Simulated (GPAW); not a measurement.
HfN: relaxation of cell and atoms with PBEsol

HfN:

```
Hf N
1.0
     0.00000    2.25600    2.25600
     2.25600    0.00000    2.25600
     2.25600    2.25600    0.00000
Hf N
1 1
Direct
  0.00000 0.00000 0.00000
  0.50000 0.50000 0.50000
```

```json
{
  "Program": "GPAW 26.7.0",
  "Task": "relaxation of cell and atoms",
  "Functional": "PBEsol",
  "Potentials or basis": "PAW data sets generated in the run's folder for this functional",
  "Cutoff": "800 eV",
  "Basis": "pw",
  "k mesh": "10 × 10 × 10",
  "Occupations": "fermi-dirac, width 0.05 eV",
  "Spin": "no spin polarisation",
  "Target pressure": "30 GPa",
  "Maxiter": "150",
  "Optimizer": "BFGS",
  "Fmax": "0.02 eV/Å",
  "Max steps": "60",
  "Convergence": "density=1e-05 forces=0.0001"
}
```

```json
{"Relaxed volume": "10.48 Å³/atom", "Relaxed cell": "a = 3.095 Å, b = 3.095 Å, c = 3.095 Å, α = 60.00°, β = 60.00°, γ = 60.00°", "Space group after relaxing (to 0.05 Å)": "Fm-3m (No. 225)", "Energy change on relaxing (the enthalpy is what falls)": "+84.4 meV/atom", "Ionic steps": "4", "Pressure after relaxing": "29.9 GPa", "Band gap on the k mesh": "none (metal or under the smearing width)"}
```

The path:
| step | energy change (eV) | largest force (eV/Å) | pressure (GPa) | volume (Å³) |
| --- | --- | --- | --- | --- |
| 1 | 0.0000 | 0.0000 | -1.62 | 22.96 |
| 2 | 0.0430 | 0.0000 | 13.74 | 21.88 |
| 3 | 0.1862 | 0.0000 | 31.70 | 20.88 |
| 4 | 0.1688 | 0.0000 | 29.93 | 20.97 |

Final structure:
```xyz
2
Lattice="0.0000 2.1886 2.1886 2.1886 0.0000 2.1886 2.1886 2.1886 0.0000" Properties=species:S:1:pos:R:3 pbc="T T T"
Hf    0.0000    0.0000    0.0000
N     2.1886    2.1886    2.1886
```

Levels at points of the mesh, in eV from the Fermi level:
```
           k point  band 6  band 7  band 8  band 9  band 10  band 11  band 12  band 13
(0.00, 0.00, 0.00)   -3.10   -3.10   -3.10   -0.48    -0.48    -0.48     2.13     2.13
(0.50, 0.50, 0.00)   -5.39   -4.34   -3.72   -3.72     4.56     6.24     6.24     6.76
(0.50, 0.50, 0.50)   -9.49   -6.71   -6.71    3.70     4.15     4.15     4.93     9.98
```

Run time: 86 s on 1 thread of Arm Neoverse V1, with other jobs on the host, peak memory 0.23 GiB.

Caveat: the real-space grid changes only in steps as the cell moves. Spin-orbit coupling is left out, which matters for the levels of Hf.
